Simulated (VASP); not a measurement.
Set up this calculation in VASP 6.6.1, as the native input.

```
Task                   : single point
Functional             : r2SCAN
Potentials or basis    : VASP PAW PBE potentials, release 64 (Ba_sv, O)
Cutoff                 : 520 eV
k mesh                 : 9 × 9 × 4
Occupations            : gaussian, width 0.02 eV
Spin                   : no spin polarisation
Dipole correction      : no
Further INCAR settings : ALGO = Normal; EDIFF = 1e-06; NBANDS = 24
```

The system is BaO.

```
CELL_PARAMETERS angstrom
3.78675 0.00000 0.00000
-1.89338 3.27943 0.00000
0.00000 0.00000 6.61673
ATOMIC_POSITIONS crystal
Ba 0.33333 0.66667 0.25000
Ba 0.66667 0.33333 0.75000
O 0.00000 0.00000 0.50000
O 0.00000 0.00000 0.00000
```

The cell comes from a database or a generator and needn't be the stable form of this composition.

One way to write it, as run:

POSCAR

```
BaO
1.0
    3.7867539626      0.0000000000      0.0000000000
   -1.8933769813      3.2794251295      0.0000000000
    0.0000000000      0.0000000000      6.6167330224
Ba O
2 2
Direct
    0.3333333333      0.6666666667      0.2500000000
    0.6666666667      0.3333333333      0.7500000000
    0.0000000000      0.0000000000      0.5000000000
    0.0000000000      0.0000000000      0.0000000000
```

INCAR.step1

```
ALGO     = Normal         # electronic algorithm
EDIFF    = 1E-4           # SCF threshold, eV
ENCUT    = 520            # plane-wave cutoff, eV
GGA      = PE             # functional
ISMEAR   = 0              # smearing method
LASPH    = T              # aspherical terms in the spheres
LCHARG   = F              # write CHGCAR
LREAL    = F              # projectors in reciprocal space
LWAVE    = T              # write WAVECAR
NBANDS   = 24             # bands
NELM     = 100            # most SCF steps
PREC     = Accurate       # precision mode
SIGMA    = 0.02           # smearing width, eV
```

INCAR.step2

```
ALGO     = Normal         # electronic algorithm
EDIFF    = 1E-6           # SCF threshold, eV
ENCUT    = 520            # plane-wave cutoff, eV
ISIF     = 2              # what is computed and relaxed
ISMEAR   = 0              # smearing method
ISTART   = 1            
LASPH    = T              # aspherical terms in the spheres
LCHARG   = F              # write CHGCAR
LMIXTAU  = T            
LREAL    = F              # projectors in reciprocal space
LWAVE    = F              # write WAVECAR
METAGGA  = R2SCAN         # meta-GGA
NBANDS   = 24             # bands
NELM     = 100            # most SCF steps
PREC     = Accurate       # precision mode
SIGMA    = 0.02           # smearing width, eV
```

KPOINTS

```
k-points
0
Gamma
  9 9 4
```

Potentials or basis: VASP PAW PBE potentials, release 64 (Ba_sv, O).

Launch:

```sh
$ cat potpaw_PBE.64/Ba_sv/POTCAR potpaw_PBE.64/O/POTCAR > POTCAR
$ cp INCAR.step1 INCAR
$ mpirun -np 1 vasp_std > vasp.out
$ cp INCAR.step2 INCAR
$ mpirun -np 1 vasp_std > vasp.out
```

Results of the run:

The pressure is 1.8 GPa and the band gap on the k mesh is 2.81 eV, indirect (least direct gap 2.88 eV).

Caveat: the PAW data sets were made with another functional, which shifts forces and pressure a little; spin-orbit coupling is left out, which moves the levels of the heavy elements; an odd mesh through Γ misses points on the zone boundary, where band edges often lie.

It took 2.1 min on 1 thread of AMD EPYC 9R45 96-Core Processor (Zen 5), with other jobs on the host, peak memory 0.2 GiB.
